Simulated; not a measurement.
## NiO2: the effect of functional

Crystal: NiO2.

```xyz
3
Lattice="2.4855 -1.4346 0.0000 2.4855 1.4346 0.0000 -1.6388 0.0000 4.6141" Properties=species:S:1:pos:R:3 pbc="T T T"
Ni    0.0000    0.0000    0.0000
O     0.0421    0.0000    3.5482
O     3.2900    0.0000    1.0658
```

The cell isn't the ideal one: volume scaled by 1.06.

Alike in all runs:

- Program: an electronic-structure code
- Task: single point
- Potentials or basis: all-electron LAPW, scalar-relativistic
- Cutoff: 400 eV (chosen from the basis error)
- Basis error allowed: 0.002 eV/atom
- k mesh: 11 × 11 × 6
- Occupations: fermi-dirac, width 0.05 eV
- Spin: collinear spin, ferromagnetic start
- Starting moments: [1.0, 0.0, 0.0] μB

| functional | gap on the mesh (eV) | pressure (GPa) | largest force (eV/Å) |
| --- | --- | --- | --- |
| LDA | ? | ? | ? |
| PBEsol | 0.63 | -24.4 | 2.58 |
| r2SCAN | 1.08 | -25.5 | 2.69 |

What does the run with functional LDA give?

gap on the mesh 0.57 eV; pressure -30.1 GPa; largest force 2.88 eV/Å.

Caveats: an odd mesh through Γ misses points on the zone boundary, where band edges often lie; forces of over 1 eV/Å show positions far from the minimum, so gaps and moduli don't describe the material at rest; the starting moments weren't kept.

Wall times with 3 atoms in the input: LDA single point, 54 s; PBEsol single point, 67 s; r2SCAN single point, 84 s. They ran on 4 threads of Intel Xeon at 2.7 GHz. Each time covers all that its run computed. The hosts were shared with other jobs. The program was a development build.
